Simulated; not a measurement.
Input of a run:

Contents of input.yaml:

```yaml
crystal:
  lattice:
    - [4.9165578074, 0.0, 0.0]
    - [-2.4582789037, 4.2578639604, 0.0]
    - [0.0, 0.0, 5.4316252501]
  atoms:
    - { symbol: Si, position: [0.46879823, 0.0, 0.6666666667] }
    - { symbol: Si, position: [0.53120177, 0.53120177, 0.0] }
    - { symbol: Si, position: [0.0, 0.46879823, 0.3333333333] }
    - { symbol: O, position: [0.73143979, 0.14453836, 0.4521804] }
    - { symbol: O, position: [0.85546164, 0.58690143, 0.1188470667] }
    - { symbol: O, position: [0.41309857, 0.26856021, 0.7855137333] }
    - { symbol: O, position: [0.26856021, 0.41309857, 0.2144862667] }
    - { symbol: O, position: [0.58690143, 0.85546164, 0.8811529333] }
    - { symbol: O, position: [0.14453836, 0.73143979, 0.5478196] }
hamiltonian:
  xc: pbesol
  pseudopotentials: { kind: paw }
  dispersion: d4
kpoints:
  mp_grid: { grid: [6, 6, 5] }
scf:
  occupations: { method: fermi_dirac, width: 0.05 }
output:
  forces: true
  stress: true
  eigenvalues: true
relax:
  f_tol: 0.01
  max_steps: 40
  cell: { stress_tol: 0.05 }
```

Potentials or basis: built-in PAW.

The run is started by

```console
$ dft run input.yaml --threads 4 --pin off --max-ram 11264MiB --backend cpu --events-out ev --progress --plain --runs-dir out
```

Estimate the space group after relaxing (to 0.05 Å).

P3_221 (No. 154).

What does it give for the relaxed cell?

a = 4.893 Å, b = 4.893 Å, c = 5.398 Å, α = 90.00°, β = 90.00°, γ = 120.00°.

Final structure:
```xyz
9
Lattice="4.8928 0.0000 0.0000 -2.4464 4.2373 0.0000 0.0000 0.0000 5.3977" Properties=species:S:1:pos:R:3 pbc="T T T"
Si    2.2768    0.0000    3.5984
Si    1.3080    2.2656    0.0000
Si   -1.1384    1.9717    1.7992
O     3.2159    0.5712    2.4048
O     2.7902    2.4995    0.6055
O     1.3331    1.1666    4.2040
O     0.3438    1.7378    1.1937
O     0.7695    3.6661    4.7921
O    -1.1133    3.0706    2.9929
```

Caveat: odd divisions of the mesh miss points on the zone boundary, where band edges often lie, so the gap on the mesh can be too wide.

The PBEsol+D4 cell relaxation behind this (9 atoms in its input) took 48 s (wall time) on 4 threads of Intel Xeon at 2.5 GHz (Skylake/Cascade Lake), with a peak memory of 0.46 GiB. The host was shared, and the program was a development build.
